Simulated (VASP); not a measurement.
# ScAs (Fm-3m) in VASP: single point with PBE

Aim: the single point of ScAs with PBE.

Everything below comes from runs of VASP 6.6.1. Logs are shortened: lines on timing, memory, paths and dates and some standing lists are left out, and cuts for length are marked.

### 1 The structure

The structure is cubic, space group Fm-3m (No. 225). Conventional cell: a = 5.487 Å, b = 5.487 Å, c = 5.487 Å, α = 90.00°, β = 90.00°, γ = 90.00°. Sc (site symmetry m-3m) has 6 As at 2.74 Å as nearest neighbours. As (site symmetry m-3m) has 6 Sc at 2.74 Å as nearest neighbours.

### 2 Single point, PBE

Contents of INCAR:

```
PREC = Accurate
ENCUT = 520
EDIFF = 1E-6
ISMEAR = 0
SIGMA = 0.15
LREAL = F
LASPH = T
NELM = 100
ALGO = Normal
ISIF = 2
LWAVE = F
LCHARG = F
GGA = PE
NBANDS = 15
```

Contents of KPOINTS:

```
regular mesh
0
Gamma
  16 16 16
```

Contents of POSCAR:

```
ScAs
1.0
    0.0000000000      2.7435000000      2.7435000000
    2.7435000000      0.0000000000      2.7435000000
    2.7435000000      2.7435000000      0.0000000000
Sc As
1 1
Direct
    0.0000000000      0.0000000000      0.0000000000
    0.5000000000      0.5000000000      0.5000000000
```

Potentials or basis: VASP PAW PBE potentials, release 64 (Sc_sv, As).

The run is started by

```sh
cat potpaw_PBE.64/Sc_sv/POTCAR potpaw_PBE.64/As/POTCAR > POTCAR
mpirun -np 1 vasp_std > vasp.out
```

OUTCAR:

```text
PREC = Accurate
   ENCUT = 520
   EDIFF = 1E-6
   ISMEAR = 0
   LREAL = F
   LASPH = T
   NELM = 100
   ISIF = 2
   GGA = PE

 ion  position               nearest neighbor table
   1  0.000  0.000  0.000-   2 2.74   2 2.74   2 2.74   2 2.74   2 2.74   2 2.74
   2  0.500  0.500  0.500-   1 2.74   1 2.74   1 2.74   1 2.74   1 2.74   1 2.74

  LATTYP: Found a face centered cubic cell.
 ALAT       =     5.4870000000

  Lattice vectors:

 A1 = (   0.0000000000,   2.7435000000,   2.7435000000)
 A2 = (   2.7435000000,   0.0000000000,   2.7435000000)
 A3 = (   2.7435000000,   2.7435000000,   0.0000000000)

Analysis of symmetry for initial positions (statically):
=====================================================================
 Subroutine PRICEL returns:
 Original cell was already a primitive cell.

 Routine SETGRP: Setting up the symmetry group for a
 face centered cubic supercell.

 Subroutine GETGRP returns: Found 48 space group operations
 (whereof 48 operations were pure point group operations)
 out of a pool of 48 trial point group operations.

The static configuration has the point symmetry O_h .

Analysis of symmetry for dynamics (positions and initial velocities):
=====================================================================
 Subroutine PRICEL returns:
 Original cell was already a primitive cell.

 Routine SETGRP: Setting up the symmetry group for a
 face centered cubic supercell.

 Subroutine GETGRP returns: Found 48 space group operations
 (whereof 48 operations were pure point group operations)
 out of a pool of 48 trial point group operations.

The dynamic configuration has the point symmetry O_h .

 Subroutine INISYM returns: Found 48 space group operations
 (whereof 48 operations are pure point group operations),
 and found     1 'primitive' translations

----------------------------------------------------------------------------------------

                                     Primitive cell

  volume of cell :      41.2995

  direct lattice vectors                    reciprocal lattice vectors
     0.000000000  2.743500000  2.743500000    -0.182248952  0.182248952  0.182248952
     2.743500000  0.000000000  2.743500000     0.182248952 -0.182248952  0.182248952
     2.743500000  2.743500000  0.000000000     0.182248952  0.182248952 -0.182248952

  length of vectors
     3.879894908  3.879894908  3.879894908     0.315664445  0.315664445  0.315664445

  position of ions in fractional coordinates (direct lattice)
     0.000000000  0.000000000  0.000000000
     0.500000000  0.500000000  0.500000000

  ion indices of the primitive-cell ions
   primitive index   ion index
                 1           1
                 2           2

----------------------------------------------------------------------------------------

 KPOINTS: regular mesh

Automatic generation of k-mesh.
 Grid dimensions read from file:
 generate k-points for:   16   16   16

 Generating k-lattice:

  Cartesian coordinates                     Fractional coordinates (reciprocal lattice)
    -0.011390560  0.011390560  0.011390560     0.062500000  0.000000000  0.000000000
     0.011390560 -0.011390560  0.011390560     0.000000000  0.062500000  0.000000000
     0.011390560  0.011390560 -0.011390560     0.000000000  0.000000000  0.062500000

  Length of vectors
     0.019729028  0.019729028  0.019729028

  Shift w.r.t. Gamma in fractional coordinates (k-lattice)
     0.000000000  0.000000000  0.000000000

 Subroutine IBZKPT returns following result:
 ===========================================

 Found    145 irreducible k-points:

 Following reciprocal coordinates:
            Coordinates               Weight
  0.000000  0.000000  0.000000      1.000000
  0.062500  0.000000  0.000000      8.000000
  0.125000  0.000000  0.000000      8.000000
  0.187500  0.000000  0.000000      8.000000
  0.250000  0.000000  0.000000      8.000000
  0.312500  0.000000  0.000000      8.000000
[... 16 lines left out ...]
 -0.125000  0.062500  0.000000     24.000000
 -0.062500  0.062500  0.000000     12.000000
 [... further k-points ...]
   k-points           NKPTS =    145   k-points in BZ     NKDIM =    145   number of bands    NBANDS=     15
   number of dos      NEDOS =    301   number of ions     NIONS =      2
   total plane-waves  NPLWV =  27000
   dimension x,y,z NGX =    30 NGY =   30 NGZ =   30
   dimension x,y,z NGXF=    60 NGYF=   60 NGZF=   60
   ions per type =               1   1
   NGX,Y,Z   is equivalent  to a cutoff of  12.85, 12.85, 12.85 a.u.
   NGXF,Y,Z  is equivalent  to a cutoff of  25.71, 25.71, 25.71 a.u.
 SYSTEM =  unknown system
   PREC   = accura    normal or accurate (medium, high low for compatibility)
   ISTART =      0    job   : 0-new  1-cont  2-samecut
   ICHARG =      2    charge: 1-file 2-atom 10-const
   ISPIN  =      1    spin polarized calculation?
   LNONCOLLINEAR =      F non collinear calculations
   LSORBIT =      F    spin-orbit coupling
   LASPH  =      T    aspherical Exc in radial PAW
   ENCUT  =  520.0 eV  38.22 Ry    6.18 a.u.   7.21  7.21  7.21*2*pi/ulx,y,z
   NELM   =    100;   NELMIN=  2; NELMDL= -5     # of ELM steps
   EDIFF  = 0.1E-05   stopping-criterion for ELM
   LREAL  =      F    real-space projection
   EDIFFG = 0.1E-04   stopping-criterion for IOM
   NSW    =      0    number of steps for IOM
   IBRION =     -1    ionic relax: 0-MD 1-quasi-New 2-CG
   NFREE  =      0    steps in history (QN), initial steepest desc. (CG)
   ISIF   =      2    stress and relaxation
   ISYM   =      2    0-nonsym 1-usesym 2-fastsym
   POTIM  = 0.5000    time-step for ionic-motion
   TEBEG  =    0.0;   TEEND  =   0.0 temperature during run
   PSTRESS=    0.0 pullay stress
   NELECT =      16.0000    total number of electrons
   NUPDOWN=      -1.0000    fix difference up-down
   EMIN   =  10.00;   EMAX   =-10.00  energy-range for DOS
   EFERMI =   0.00;   METHOD = LEGACY
   ISMEAR =     0;   SIGMA  =   0.15  broadening in eV -4-tet -1-fermi 0-gaus
   EFERMI_NEDOS =   21; number of points for ismear=-14 and -15
   IALGO  =     38    algorithm
   IMIX   =      4    mixing-type and parameters
     AMIX     =   0.40;   BMIX     =  1.00
     AMIX_MAG =   1.60;   BMIX_MAG =  1.00
  volume/ion in A,a.u.               =      20.65       139.35
  Fermi-wavevector in a.u.,A,eV,Ry     =   1.193438  2.255271 19.378700  1.424294
  Thomas-Fermi vector in A             =   2.329452
   LORBIT       =      0    0 simple, 1 ext, 2 COOP (PROOUT), +10 PAW based schemes
   GGA     = PE    functional components
   LHFCALC =     F    Hartree Fock is set to
   AEXX    =    0.0000 exact exchange contribution
   IVDW    =     0    specifies the selected vdW correction
   LEPSILON=     F    determine dielectric tensor
   LRPA    =     F    only Hartree local field effects (RPA)
 non-spin polarized calculation
 Gauss-broadening in eV      SIGMA  =   0.15
  energy-cutoff  :      520.00
  volume of cell :       41.30
 maximum number of plane-waves:      1139
 NGX is ok and might be reduce to    30
   NGX = 15   NGY = 15   NGZ = 15

 number of electron      15.9999998 magnetization

 Free energy of the ion-electron system (eV)
  ---------------------------------------------------
  ext. energy  EPLUGINS =         0.00000000
  ---------------------------------------------------
  free energy    TOTEN  =       -13.66915684 eV

  energy without entropy =      -13.66567891  energy(sigma->0) =      -13.66741787

 E-fermi :   4.8356     XC(G=0): -10.3419

 val. band max:        4.8162864488   @ k =  -0.0625   0.0625   0.0000
 cond. band min:       4.8559891671   @ k =   0.1250   0.0625   0.0000
 fundamental gap:      0.0397027183
 Fermi energy:         4.8356006328

 k-point     1 :       0.0000    0.0000    0.0000
  band No.  band energies     occupation
      1     -44.7821      2.00000
      2     -23.3814      2.00000
      3     -23.3814      2.00000
      4     -23.3814      2.00000
      5      -6.7594      2.00000
      6       5.7424      0.00000
      7       5.7424      0.00000
      8       5.7424      0.00000
      9       5.8237      0.00000
     10       5.8237      0.00000
     11       5.8237      0.00000
     12       6.2342      0.00000
     13       6.2342      0.00000
     14       9.6925      0.00000
     15      13.8518      0.00000

 k-point     2 :       0.0625    0.0000    0.0000
  band No.  band energies     occupation
      1     -44.7818      2.00000
      2     -23.3849      2.00000
      3     -23.3817      2.00000
      4     -23.3817      2.00000
      5      -6.7131      2.00000
      6       5.0583      0.03578
      7       5.2434      0.00012
      8       5.2434      0.00012
      9       5.9256      0.00000
     10       5.9256      0.00000
     11       6.2100      0.00000
     12       6.7225      0.00000
     13       6.7225      0.00000
     14       9.9919      0.00000
     15      13.8126      0.00000

 k-point     3 :       0.1250    0.0000    0.0000
  band No.  band energies     occupation
      1     -44.7811      2.00000
      2     -23.3947      2.00000
      3     -23.3825      2.00000
      4     -23.3825      2.00000
      5      -6.5769      2.00000
      6       4.1377      2.00000
      7       4.6620      1.89827
      8       4.6620      1.89827
      9       6.0498      0.00000
     10       6.0499      0.00000
     11       6.4207      0.00000
     12       7.4463      0.00000
     13       7.4463      0.00000
     14      10.6676      0.00000
     15      13.6559      0.00000
[... 343 lines left out ...]
 k-point    23 :      -0.1250    0.0625    0.0000
  band No.  band energies     occupation
      1     -44.7805      2.00000
      2     -23.4004      2.00000
      3     -23.3858      2.00000
      4     -23.3818      2.00000
      5      -6.4752      2.00000
      6       3.6616      2.00000
      7       4.3190      2.00000
      8       4.4485      1.99974
      9       6.0212      0.00000
     10       6.2745      0.00000
     11       6.6575      0.00000
     12       7.2864      0.00000
     13       8.1153      0.00000
     14      11.0942      0.00000
     15      13.5623      0.00000

 k-point    24 :      -0.0625    0.0625    0.0000
  band No.  band energies     occupation
      1     -44.7814      2.00000
      2     -23.3896      2.00000
      3     -23.3837      2.00000
      4     -23.3814      2.00000
      5      -6.6372      2.00000
      6       4.4891      1.99891
      7       4.8163      1.14449
      8       4.9303      0.37175
      9       5.8978      0.00000
     10       6.1440      0.00000
     11       6.5195      0.00000
     12       6.7338      0.00000
     13       7.3747      0.00000
     14      10.4300      0.00000
     15      13.7389      0.00000

 [... further k-points ...]

------------------------ aborting loop because EDIFF is reached ----------------------------------------

  FORCE on cell =-STRESS in cart. coord.  units (eV):
  Direction    XX          YY          ZZ          XY          YZ          ZX
  --------------------------------------------------------------------------------------
  -------------------------------------------------------------------------------------
  Total        0.0176201      0.0176201      0.0176201      0.0000000      0.0000000      0.0000000
  in kB        0.6835558      0.6835558      0.6835558      0.0000000      0.0000000      0.0000000
  external PRESSURE =       0.6835558 kB  Pullay stress =       0.0000000 kB

 VOLUME and BASIS-vectors are now :
 -----------------------------------------------------------------------------
  energy-cutoff  :      520.00
  volume of cell :       41.30
      direct lattice vectors                 reciprocal lattice vectors
     0.000000000  2.743500000  2.743500000    -0.182248952  0.182248952  0.182248952
     2.743500000  0.000000000  2.743500000     0.182248952 -0.182248952  0.182248952
     2.743500000  2.743500000  0.000000000     0.182248952  0.182248952 -0.182248952

 POSITION                                       TOTAL-FORCE (eV/Angst)
 -----------------------------------------------------------------------------------
      0.00000      0.00000      0.00000        -0.000000      0.000000     -0.000000
      2.74350      2.74350      2.74350         0.000000     -0.000000      0.000000
 -----------------------------------------------------------------------------------
    total drift:                               -0.000000      0.000000      0.000000

  FREE ENERGIE OF THE ION-ELECTRON SYSTEM (eV)
  ---------------------------------------------------
  free  energy   TOTEN  =       -13.6691568432 eV

  energy  without entropy=      -13.6656789052  energy(sigma->0) =      -13.66741787
```

Wall time 81 s (1 thread of Intel Xeon Platinum 8488C (Sapphire Rapids), shared host); peak memory 0.24 GiB.

What came out:

```yaml
Free_energy: -13.6692 eV
Pressure: 0.1 GPa
Band_gap_on_the_k_mesh: none (metal or under the smearing width)
```

Levels at points of the mesh, in eV from the Fermi level:
| k point | band 4 | band 5 | band 6 | band 7 | band 8 | band 9 | band 10 | band 11 | band 12 | band 13 |
| --- | --- | --- | --- | --- | --- | --- | --- | --- | --- | --- |
| (0.00, 0.00, 0.00) | -28.22 | -11.60 | 0.91 | 0.91 | 0.91 | 0.99 | 0.99 | 0.99 | 1.40 | 1.40 |
| (0.50, 0.00, 0.00) | -28.22 | -9.95 | -4.82 | -1.93 | -1.93 | 2.46 | 2.46 | 2.89 | 4.10 | 6.02 |
| (0.50, 0.50, 0.00) | -28.25 | -10.07 | -3.68 | -0.95 | -0.95 | -0.52 | 2.04 | 2.87 | 2.87 | 3.38 |
